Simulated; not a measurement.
**MoPt: the effect of functional**

MoPt:

```
CELL_PARAMETERS angstrom
2.82147 0.00000 0.00000
-1.41074 2.44347 0.00000
0.00000 0.00000 4.52709
ATOMIC_POSITIONS crystal
Pt 0.33333 0.66667 0.50000
Mo 0.66667 0.33333 0.00000
```

The cell comes from a database or a generator and needn't be the stable form of this composition.

Alike in all runs:

* Program: an electronic-structure code
* Task: band structure
* Potentials or basis: all-electron LAPW, scalar-relativistic
* Basis error allowed: 0.001 eV/atom
* k mesh: 11 × 11 × 6
* Occupations: fermi-dirac, width 0.05 eV
* Spin: no spin polarisation

```tsv
functional	cutoff	pressure (GPa)
PBEsol	259 eV (chosen from the basis error)	-10.9
LDA	259 eV (chosen from the basis error)	?
r2SCAN	260 eV (chosen from the basis error)	-6.5
```

Problem. What does the run with functional LDA give?

Solution. Pressure -15.7 GPa.

Wall time of the runs with 2 atoms in the input: PBEsol band structure, 64 s; LDA band structure, 64 s; r2SCAN band structure, 75 s. They ran on one thread of Arm Neoverse V1. This isn't a like-for-like benchmark. The hosts were shared, and the program was a development build.
